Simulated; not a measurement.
Ti2Pd under changes of volume

One of the cells (15.999 Å³/atom); the others are scaled copies at fixed shape and fractional positions:

```
Pd Ti
1.0
    -1.54500    1.54500    5.02700
     1.54500   -1.54500    5.02700
     1.54500    1.54500   -5.02700
Pd Ti
1 2
Direct
  0.00000 0.00000 0.00000
  0.66000 0.66000 0.00000
  0.34000 0.34000 0.00000
```

```yaml
Program: an electronic-structure code
Functional: LDA
Potentials_or_basis: built-in PAW
Cutoff: "420 eV (not typed: the program's choice for these potentials)"
k_mesh: 12 × 12 × 12
Occupations: fermi-dirac, width 0.05 eV
Spin: no spin polarisation
```

| volume (Å³/atom) | energy over the lowest point (meV/atom) | pressure (GPa) | largest force (eV/Å) |
| --- | --- | --- | --- |
| 15.039 | 0.00 | 1.4 | 0.764 |
| 15.359 | 0.81 | -2.1 | 0.683 |
| 15.679 | 8.32 | -5.3 | 0.611 |
| 15.999 | ? | ? | ? |
| 16.319 | 40.67 | -10.6 | 0.487 |
| 16.639 | 64.29 | -12.9 | 0.435 |
| 16.959 | 92.19 | -14.9 | 0.387 |

What does the run at 15.999 Å³/atom give?

Energy over the lowest point 21.82 meV/atom; pressure -8.1 GPa; largest force 0.546 eV/Å.

Worked out: A Birch-Murnaghan fit of order 3 (a polynomial in V^(-2/3)) to the other rows has its minimum at 15.16 Å³/atom with B0 = V·E''(V) = 170 GPa and B' = 4.4 at fixed shape and positions, which overstates the stiffness. It gives 21.82 meV/atom at 15.999 Å³/atom, against the run's 21.82, and -dE/dV = -8.1 GPa, against -8.1.

Energies are extrapolated to zero smearing.

Caveats: the PAW data sets come from PBE, with cores solved anew for the run's functional, which leaves a small shift of forces and pressure.

Run times: 7 timed runs behind this (LDA single point; inputs of 3 atoms) took 11 to 18 s of wall time each (median 13 s), on 2 threads of Intel Xeon at 2.5 GHz (Skylake/Cascade Lake). Launch command: `dft run input.yaml --threads 2 --pin off --max-ram 5632MiB --backend cpu --events-out ev --progress --plain --runs-dir out`. The hosts were shared with other jobs. The program was a development build.
